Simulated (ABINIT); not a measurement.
Runs of ABINIT 10.8.3 (patched build) on TiAs. It takes space group P6_3/mmc (No. 194, hexagonal). The conventional cell has a = 3.680 Å, b = 3.680 Å, c = 6.024 Å, α = 90.00°, β = 90.00°, γ = 120.00°. Around As (site symmetry -6m2) lie 6 Ti at 2.60 Å. Ti (site symmetry -3m) has 6 As at 2.60 Å as nearest neighbours. The cell is a database's computed one.

| task | level | potentials or basis | cell | k mesh | cutoff (eV) | cell freedom (optcell) | optimiser (ionmov) | cutoff smearing ecutsm (Ha) | force stop (Ha/bohr) | bands in the sums | gap on the mesh (eV) | pressure (GPa) | relaxed volume (Å³/atom) |
| --- | --- | --- | --- | --- | --- | --- | --- | --- | --- | --- | --- | --- | --- |
| relaxation of cell and atoms | PBEsol | PseudoDojo NC SR PBEsol v0.4.1 standard | relaxed | 6 × 6 × 4 | 1143 | 2 | 2 | 0.5 | 2e-05 | - | none | 0.0 | 17.10 |
| optical spectrum | LDA | PseudoDojo NC SR LDA v0.4.1 standard | as given | 8 × 8 × 6, shifted | 1088 | - | - | - | - | 33 | - | -7.0 | - |
| single point | LDA | PseudoDojo NC SR LDA v0.4.1 standard | as given | 6 × 6 × 4 | 1088 | - | - | - | - | - | none | -7.0 | - |
| single point | PBEsol | PseudoDojo NC SR PBEsol v0.4.1 standard | as given | 6 × 6 × 4 | 1034 | - | - | - | - | - | none | (a) | - |
| relaxation of cell and atoms | LDA | PseudoDojo NC SR LDA v0.4.1 standard | relaxed | 6 × 6 × 4 | 1143 | 2 | 2 | 0.5 | 2e-05 | - | none | 0.0 | 16.65 |

Alike in all rows: no spin polarisation; smearing fermi-dirac 0.05 eV.

Estimate the missing entries.

(a) -4.8.

Caveats: the intraband (Drude) term is left out (some runs); spectra need much finer meshes, so this one isn't converged (some runs).

A k mesh can miss the band edges, and the runs leave out spin-orbit coupling on As.

A gap of «none» marks a metal or a gap under the smearing width.

Not every run made on this cell is shown here.

Time and hardware: 5 timed runs behind this (inputs of 4 atoms) took 1.7 to 17 min of wall time each (median 7.7 min), on 1 to 4 threads or MPI ranks of various Arm Neoverse and Intel Xeon processors. Of these: PBEsol single point, 1.7 min on 4 MPI ranks; LDA single point, 5.5 min on one thread; PBEsol cell relaxation, 7.7 min on 4 MPI ranks; LDA cell relaxation, 13 min on 4 MPI ranks. The times give a sense of scale, and aren't a controlled comparison. The hosts were shared with other jobs.
